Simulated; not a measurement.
**TaRu under changes of volume**

One of the cells (15.794 Å³/atom); the others are scaled copies at fixed shape and fractional positions:

```
Ta Ru
1.0
     3.05300    0.00000    0.00000
     0.00000    3.05300    0.00000
     0.00000    0.00000    3.38900
Ta Ru
1 1
Direct
  0.50000 0.50000 0.50000
  0.00000 0.00000 0.00000
```

* Program: an electronic-structure code
* Functional: r2SCAN
* Potentials or basis: built-in PAW
* Cutoff: 500 eV (not typed: the program's choice for these potentials)
* k mesh: 9 × 9 × 8
* Occupations: fermi-dirac, width 0.05 eV
* Spin: no spin polarisation

| volume (Å³/atom) | energy over the lowest point (meV/atom) | pressure (GPa) |
| --- | --- | --- |
| 14.846 | 45.19 | 17.4 |
| 15.162 | 17.70 | 10.6 |
| 15.478 | 3.04 | 4.4 |
| 15.794 | 0.00 | -1.2 |
| 16.110 | 7.46 | -6.2 |
| 16.426 | 24.37 | -10.8 |
| 16.742 | ? | ? |

Q: What does the run at 16.742 Å³/atom give?

A: Energy over the lowest point 49.75 meV/atom; pressure -14.8 GPa.

Worked out: A Birch-Murnaghan fit of order 3 (a polynomial in V^(-2/3)) to the other rows has its minimum at 15.72 Å³/atom with B0 = V·E''(V) = 270 GPa and B' = 4.0 at fixed shape and positions, which overstates the stiffness. It gives 49.86 meV/atom at 16.742 Å³/atom, against the run's 49.75, and -dE/dV = -15.0 GPa, against -14.8.

Energies are extrapolated to zero smearing.

Caveats: the PAW data sets come from PBE, with cores solved anew for the run's functional, which leaves a small shift of forces and pressure.

Run times: 7 timed runs behind this (r2SCAN single point; inputs of 2 atoms) took 2.2 to 3 s of wall time each (median 2.4 s), on 2 threads of Intel Xeon Platinum 8488C (Sapphire Rapids). Launch command: `dft run input.yaml --threads 2 --pin off --max-ram 5632MiB --backend cpu --events-out ev --progress --plain --runs-dir out`. The hosts were shared with other jobs. The program was a development build.
